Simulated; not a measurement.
Space group P6_3mc (No. 186). a = 3.107 Å, b = 3.107 Å, c = 4.978 Å, α = 90.00°, β = 90.00°, γ = 120.00°
| atom | site | symmetry | x | y | z |
| --- | --- | --- | --- | --- | --- |
| Al | 2b | 3m. | 0.3333 | 0.6667 | 0.9992 |
| N | 2b | 3m. | 0.3333 | 0.6667 | 0.3808 |

Equation of state of this AlN structure (not necessarily the ground state), with shape and atoms relaxed at each volume where symmetry leaves them free. Computed with an electronic-structure code, DFT r2SCAN, scalar-relativistic, plane waves, PAW.

Plane waves to 500 eV, a k mesh through Γ of 12×12×6 on the computed 4-atom cell and Gaussian smearing (0.02 eV); no spin polarisation.

```csv
V (Å³/atom),E − E(largest V) (meV/atom),P (GPa),gap on mesh (eV)
9.779,4.78,14.61,5.43
10.091,-15.88,6.79,5.15
10.403,-22.33,0.01,4.88
10.715,-16.49,-5.87,4.62
11.027,0.00,-10.95,4.37
```

Question: Fit a third-order Birch–Murnaghan equation to E(V).

Answer: V0 = 10.40 Å³/atom, B0 = 210 GPa, B0' = 3.8.

Cost: 8 of the runs behind this (inputs of 4 atoms) took 10 to 39 s of wall time each (median 23 s), on one thread of AMD EPYC 9R45 (Zen 5) or Intel Xeon Platinum 8259CL (Skylake/Cascade Lake). The hosts were shared with other jobs. The program was a development build.
